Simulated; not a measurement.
**How settings move the results for YbS**

```
Yb S
1.0
     0.00000    2.83850    2.83850
     2.83850    0.00000    2.83850
     2.83850    2.83850    0.00000
Yb S
1 1
Direct
  0.50000 0.50000 0.50000
  0.00000 0.00000 0.00000
```

Atom numbers follow the list: Yb1, S2.

The cell comes from COD entry 1538573, which wasn't checked; take it as a given geometry.

Semilocal functionals without a Hubbard term describe localised f shells poorly; where the shell is localised, the real material differs.

No spin–orbit coupling, which matters for the heavy atoms here.

The calculation used DFT, PBE, all-electron LAPW, scalar-relativistic.

Settings: a Γ-centred 10×10×10 k mesh, Fermi–Dirac smearing of 0.08 eV, basis error target 0.25 meV/atom, no spin polarisation. One setting is then changed at a time.

```json
{"k mesh": "10×10×10 (base)", "free energy less the base's (meV/atom)": "0.0", "P (GPa)": "-2.78", "cutoff chosen (eV)": "265"}
{"k mesh": "3×3×3", "free energy less the base's (meV/atom)": "?", "P (GPa)": "?", "cutoff chosen (eV)": "265"}
{"k mesh": "5×5×5", "free energy less the base's (meV/atom)": "-4.5", "P (GPa)": "-2.81", "cutoff chosen (eV)": "265"}
{"k mesh": "8×8×8", "free energy less the base's (meV/atom)": "-0.1", "P (GPa)": "-2.77", "cutoff chosen (eV)": "265"}
{"k mesh": "14×14×14", "free energy less the base's (meV/atom)": "-0.2", "P (GPa)": "-2.78", "cutoff chosen (eV)": "265"}
```

**Question.** What belongs in the row "3×3×3", column "free energy less the base's (meV/atom)"?

**Answer.** 45.1.

**Question.** What belongs in the row "3×3×3", column "P (GPa)"?

**Answer.** -2.53.

Time and hardware: 5 timed runs behind this (inputs of 2 atoms) needed 3.1 to 35 s of wall time each (median 8.8 s), on one thread (processor not recorded). The program was a development build.
